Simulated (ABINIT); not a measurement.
# Nb2AsC (P6_3/mmc) in ABINIT: reference runs

How does Nb2AsC come out in PBEsol? The cell is run as given and disturbed.

Everything below comes from runs of ABINIT 10.8.3 (patched build). Logs are shortened: lines on timing, memory, paths and dates and some standing lists are left out, and cuts for length are marked. The log counts tension as positive stress, the text compression.

## Step 1: The crystal as given

The structure is hexagonal, space group P6_3/mmc (No. 194). Conventional cell: a = 3.357 Å, b = 3.357 Å, c = 11.932 Å, α = 90.00°, β = 90.00°, γ = 120.00°. Nb (site symmetry 3m) is surrounded by 3 C at 2.24 Å. Around As (site symmetry -6m2) lie 6 Nb at 2.68 Å. C (site symmetry -3m) has 6 Nb at 2.24 Å as nearest neighbours.

The cell comes from a database or a generator and needn't be the stable form of this composition.

## Step 2: Single point, PBEsol

File run.abi:

```
# Pseudopotentials
pp_dirpath "./"
pseudos "Nb.GGA_PBE-JTH.xml, As.GGA_PBE-JTH.xml, C.GGA_PBE-JTH.xml"

# Structure
acell 6.3442673039 6.3442673038 22.5481296703
rprim
     1.0000000000     0.0000000000     0.0000000000
    -0.5000000000     0.8660254038     0.0000000000
     0.0000000000     0.0000000000     1.0000000000
ntypat 3
znucl 41 33 6
natom 8
typat 1 1 1 1 2 2 3 3
xcart
    -0.0000000003     3.6628644359     2.1345448511
     3.1721336523     1.8314322177    13.4086096862
     3.1721336523     1.8314322177    20.4135848192
    -0.0000000003     3.6628644359     9.1395199841
    -0.0000000003     3.6628644359    16.9110972527
     3.1721336523     1.8314322177     5.6370324176
     0.0000000000     0.0000000000     0.0000000000
     0.0000000000     0.0000000000    11.2740648351

# Plane-wave basis
ecut 19.0
pawecutdg 38.0
pawxcdev 0

# k points
kptopt 1
ngkpt 9 9 3
nshiftk 1
shiftk 0.0 0.0 0.0

# Exchange and correlation
ixc -116133

# Bands and occupations
nband 54
occopt 3
tsmear 0.05 eV

# SCF cycle
nstep 100
tolvrs 1.0e-9

# Output
iomode 3
prtwf 0
prtden 0
prteig 0
prtebands 0
```

Potentials or basis: JTH PAW PBE v2.0.

Launch:

```sh
> mpirun --bind-to none -np 4 abinit run.abi > log 2>&1
```

run.abo:

```text
.Version 10.8.3 of ABINIT
 Symmetries : space group P6_3/m m c (#194); Bravais hP (primitive hexag.)
================================================================================
 Values of the parameters that define the memory need of the present run
     intxc =       0    ionmov =       0      iscf =      17    lmnmax =      18
     lnmax =       6     mgfft =      90  mpssoang =       3    mqgrid =    6258
     natom =       8  nloc_mem =       2    nspden =       1   nspinor =       1
    nsppol =       1      nsym =      24    n1xccc =       1    ntypat =       3
    occopt =       3   xclevel =       2
       mpw =        3122          nfft =       65610          nkpt =          24
Pmy_natom=         2
 PAW method is used; the additional fine FFT grid is defined by:
   mgfftf=       128    nfftf =    165888
================================================================================
================================================================================

--------------------------------------------------------------------------------
------------- Echo of variables that govern the present computation ------------
--------------------------------------------------------------------------------
 -outvars: echo values of preprocessed input variables --------
            acell      6.3442673039E+00  6.3442673038E+00  2.2548129670E+01 Bohr
              amu      9.29063800E+01  7.49215900E+01  1.20110000E+01
             ecut      1.90000000E+01 Hartree
              ixc     -116133
         kptrlatt        9    0    0      0    9    0      0    0    3
          kptrlen      5.70984057E+01
            natom           8
            nband          54
            ngfft          27      27      90
          ngfftdg          36      36     128
             nkpt          24
            nstep         100
             nsym          24
           ntypat           3
           occopt           3
        pawecutdg      3.80000000E+01 Hartree
         pawxcdev           0
           prtden           0
        prtebands           0
           prteig           0
            prtwf           0
            rprim      1.0000000000E+00  0.0000000000E+00  0.0000000000E+00
                      -5.0000000000E-01  8.6602540380E-01  0.0000000000E+00
                       0.0000000000E+00  0.0000000000E+00  1.0000000000E+00
          spgroup         194
           tolvrs      1.00000000E-09
           tsmear      1.83746611E-03 Hartree
            typat      1  1  1  1  2  2  3  3
           useylm           1
           xangst      1.7639516561E-11  1.9383043847E+00  1.1295524901E+00
                       1.6786208374E+00  9.6915219235E-01  7.0955306710E+00
                       1.6786208374E+00  9.6915219235E-01  1.0802403872E+01
                       1.7639516561E-11  1.9383043847E+00  4.8364256909E+00
                       1.7639516561E-11  1.9383043847E+00  8.9489672714E+00
                       1.6786208374E+00  9.6915219235E-01  2.9829890905E+00
                      -6.2121422497E-17  3.0343573183E-12  0.0000000000E+00
                      -6.2121422497E-17  3.0343573183E-12  5.9659781810E+00
            xcart      3.3333855293E-11  3.6628644357E+00  2.1345448511E+00
                       3.1721336520E+00  1.8314322179E+00  1.3408609686E+01
                       3.1721336520E+00  1.8314322179E+00  2.0413584819E+01
                       3.3333855293E-11  3.6628644357E+00  9.1395199841E+00
                       3.3333855293E-11  3.6628644357E+00  1.6911097253E+01
                       3.1721336520E+00  1.8314322179E+00  5.6370324176E+00
                      -1.1739247507E-16  5.7341042998E-12  0.0000000000E+00
                      -1.1739247507E-16  5.7341042998E-12  1.1274064835E+01
             xred      3.3333333333E-01  6.6666666667E-01  9.4666160000E-02
                       6.6666666667E-01  3.3333333333E-01  5.9466616000E-01
                       6.6666666667E-01  3.3333333333E-01  9.0533384000E-01
                       3.3333333333E-01  6.6666666667E-01  4.0533384000E-01
                       3.3333333333E-01  6.6666666667E-01  7.5000000000E-01
                       6.6666666667E-01  3.3333333333E-01  2.5000000000E-01
                       5.2180482157E-13  1.0436466506E-12  0.0000000000E+00
                       5.2180482157E-13  1.0436466506E-12  5.0000000000E-01
            znucl       41.00000   33.00000    6.00000

================================================================================

 chkinp: Checking input parameters for consistency.

================================================================================
[... 171 lines left out ...]
    1      0.00000000000000     0.00000000000000    -0.00709643867166
    2     -0.00000000000000    -0.00000000000000    -0.00709643867166
    3     -0.00000000000000    -0.00000000000000     0.00709643867166
    4      0.00000000000000     0.00000000000000     0.00709643867166
    5      0.00000000000000     0.00000000000000    -0.00000000000000
    6     -0.00000000000000    -0.00000000000000    -0.00000000000000
    7      0.00000000000000    -0.00000000000000    -0.00000000000000
    8      0.00000000000000    -0.00000000000000    -0.00000000000000
 frms,max,avg= 2.8971090E-03 7.0964387E-03   0.000E+00  0.000E+00  0.000E+00 h/b

 cartesian forces (eV/Angstrom) at end:
    1      0.00000000000000     0.00000000000000    -0.36491354846335
    2     -0.00000000000000    -0.00000000000000    -0.36491354846335
    3     -0.00000000000000    -0.00000000000000     0.36491354846335
    4      0.00000000000000     0.00000000000000     0.36491354846335
    5      0.00000000000000     0.00000000000000    -0.00000000000000
    6     -0.00000000000000    -0.00000000000000    -0.00000000000000
    7      0.00000000000000    -0.00000000000000    -0.00000000000000
    8      0.00000000000000    -0.00000000000000    -0.00000000000000
 frms,max,avg= 1.4897533E-01 3.6491355E-01   0.000E+00  0.000E+00  0.000E+00 e/A
 length scales=  6.344267303900  6.344267303800 22.548129670300 bohr
              =  3.357241674823  3.357241674770 11.931956361914 angstroms
 Fermi (or HOMO) energy (hartree) =   0.46881   Average Vxc (hartree)=  -0.45057
 Eigenvalues (hartree) for nkpt=  24  k points:
 kpt#   1, nband= 54, wtk=  0.00412, kpt=  0.0000  0.0000  0.0000 (reduced coord)
  -1.57056   -1.57047   -1.56668   -1.56658   -0.84188   -0.84188   -0.84188   -0.84188
  -0.84122   -0.84122   -0.84122   -0.84122   -0.84062   -0.84062   -0.70649   -0.70442
  -0.68664   -0.68664   -0.68646   -0.68646   -0.68566   -0.68337   -0.68249   -0.68249
  -0.68230   -0.68230   -0.02349   -0.00067    0.03421    0.07339    0.21077    0.25707
   0.29358    0.29358    0.30049    0.30049    0.32902    0.40136    0.41405    0.41405
   0.42688    0.42688    0.42720    0.42720    0.43466    0.47818    0.48027    0.48027
   0.50531    0.50531    0.52131    0.52148    0.53651    0.53665
      occupation numbers for kpt#   1
   2.00000    2.00000    2.00000    2.00000    2.00000    2.00000    2.00000    2.00000
   2.00000    2.00000    2.00000    2.00000    2.00000    2.00000    2.00000    2.00000
   2.00000    2.00000    2.00000    2.00000    2.00000    2.00000    2.00000    2.00000
   2.00000    2.00000    2.00000    2.00000    2.00000    2.00000    2.00000    2.00000
   2.00000    2.00000    2.00000    2.00000    2.00000    2.00000    2.00000    2.00000
   2.00000    2.00000    2.00000    2.00000    2.00000    0.01215    0.00390    0.00390
   0.00000    0.00000    0.00000    0.00000    0.00000    0.00000
 prteigrs : prtvol=0 or 1, do not print more k-points.

--- !EnergyTerms
iteration_state     : {dtset: 1, }
comment             : Components of total free energy in Hartree
kinetic             :  6.69270500278845E+01
hartree             :  9.53959383679549E+01
xc                  : -3.48442843089687E+01
Ewald energy        : -3.40449741572203E+02
psp_core            :  1.35414532343107E+01
local_psp           : -3.25752890260047E+02
PAW spherical_terms :  5.57189839497555E+01
internal            : -4.69463490561314E+02
'-kT*entropy'       : -1.10993276058528E-03
total_energy        : -4.69464600494074E+02
total_energy_eV     : -1.27747825728594E+04
...

--- !EnergyTermsDC
iteration_state     : {dtset: 1, }
comment             : '"Double-counting" decomposition of free energy'
band_energy         : -3.54458688930896E+01
Ewald energy        : -3.40449741572203E+02
psp_core            :  1.35414532343107E+01
xc_dc               : -8.91059045580084E+01
PAW spherical_terms : -1.80034365381053E+01
internal            : -4.69463498327096E+02
'-kT*entropy'       : -1.10993276058528E-03
total_energy_dc     : -4.69464608259856E+02
total_energy_dc_eV  : -1.27747827841771E+04
...

--- !EnergyTermsWithPAWCore
iteration_state     : {dtset: 1, }
comment             : 'Components of total free energy, including PAW core contributions'
Total energy        : -1.98665066160898E+04
Total energy DC     : -1.98665066238555E+04
Total energy (eV)   : -5.40595184888755E+05
Total energy DC (eV): -5.40595185100073E+05
...

 Cartesian components of stress tensor (hartree/bohr^3)
  sigma(1 1)=  2.94732464E-04  sigma(3 2)=  0.00000000E+00
  sigma(2 2)=  2.94732464E-04  sigma(3 1)=  0.00000000E+00
  sigma(3 3)=  2.34712728E-04  sigma(2 1)= -1.59476191E-13

-Cartesian components of stress tensor (GPa)         [Pressure= -8.0827E+00 GPa]
- sigma(1 1)=  8.67132846E+00  sigma(3 2)=  0.00000000E+00
- sigma(2 2)=  8.67132846E+00  sigma(3 1)=  0.00000000E+00
- sigma(3 3)=  6.90548688E+00  sigma(2 1)= -4.69195154E-09

== END DATASET(S) ==============================================================
================================================================================

 -outvars: echo values of variables after computation  --------
            acell      6.3442673039E+00  6.3442673038E+00  2.2548129670E+01 Bohr
           etotal     -4.6946460826E+02
            fcart      1.5915816757E-29  6.4323007624E-29 -7.0964386717E-03
                      -6.8968539282E-29 -1.3170901561E-28 -7.0964386717E-03
                      -1.1141071730E-28 -2.0522102432E-28  7.0964386717E-03
                       1.0080017280E-28  2.1134702505E-28  7.0964386717E-03
                       1.0080017280E-28  6.0341107152E-28 -0.0000000000E+00
                      -6.8968539282E-29 -4.7476505627E-28 -0.0000000000E+00
                       1.5915816757E-29 -3.3693003994E-29 -0.0000000000E+00
                       1.5915816757E-29 -3.3693003994E-29 -0.0000000000E+00
            rprim      1.0000000000E+00  0.0000000000E+00  0.0000000000E+00
                      -5.0000000000E-01  8.6602540380E-01  0.0000000000E+00
                       0.0000000000E+00  0.0000000000E+00  1.0000000000E+00
           strten      2.9473246377E-04  2.9473246369E-04  2.3471272832E-04
                       0.0000000000E+00  0.0000000000E+00 -1.5947619139E-13
           xangst      1.7639516561E-11  1.9383043847E+00  1.1295524901E+00
                       1.6786208374E+00  9.6915219235E-01  7.0955306710E+00
                       1.6786208374E+00  9.6915219235E-01  1.0802403872E+01
                       1.7639516561E-11  1.9383043847E+00  4.8364256909E+00
                       1.7639516561E-11  1.9383043847E+00  8.9489672714E+00
                       1.6786208374E+00  9.6915219235E-01  2.9829890905E+00
                      -6.2121422497E-17  3.0343573183E-12  0.0000000000E+00
                      -6.2121422497E-17  3.0343573183E-12  5.9659781810E+00
             xred      3.3333333333E-01  6.6666666667E-01  9.4666160000E-02
                       6.6666666667E-01  3.3333333333E-01  5.9466616000E-01
                       6.6666666667E-01  3.3333333333E-01  9.0533384000E-01
                       3.3333333333E-01  6.6666666667E-01  4.0533384000E-01
                       3.3333333333E-01  6.6666666667E-01  7.5000000000E-01
                       6.6666666667E-01  3.3333333333E-01  2.5000000000E-01
                       5.2180482157E-13  1.0436466506E-12  0.0000000000E+00
                       5.2180482157E-13  1.0436466506E-12  5.0000000000E-01
 Calculation completed.
```

Wall time 74 s (4 MPI ranks of Arm Neoverse V1, shared host); peak memory 0.56 GiB.

Results:

```yaml
Free_energy: -12774.7828 eV
Pressure: -8.1 GPa
Largest_force: 0.365 eV/Å
Band_gap_on_the_k_mesh: none (metal or under the smearing width)
Valence_electrons_inside_the_program's_atomic_spheres: Nb 10.15; As 12.76; C 2.40
```

Forces on the atoms (eV/Å):
```
Nb   0.000  0.000 -0.365
Nb   0.000  0.000 -0.365
Nb   0.000  0.000  0.365
Nb   0.000  0.000  0.365
As   0.000  0.000  0.000
As   0.000  0.000  0.000
C    0.000  0.000  0.000
C    0.000  0.000  0.000
```

Caveat: the PAW data sets were made with another functional, which shifts forces and pressure a little.

[end of part 1 of 2]
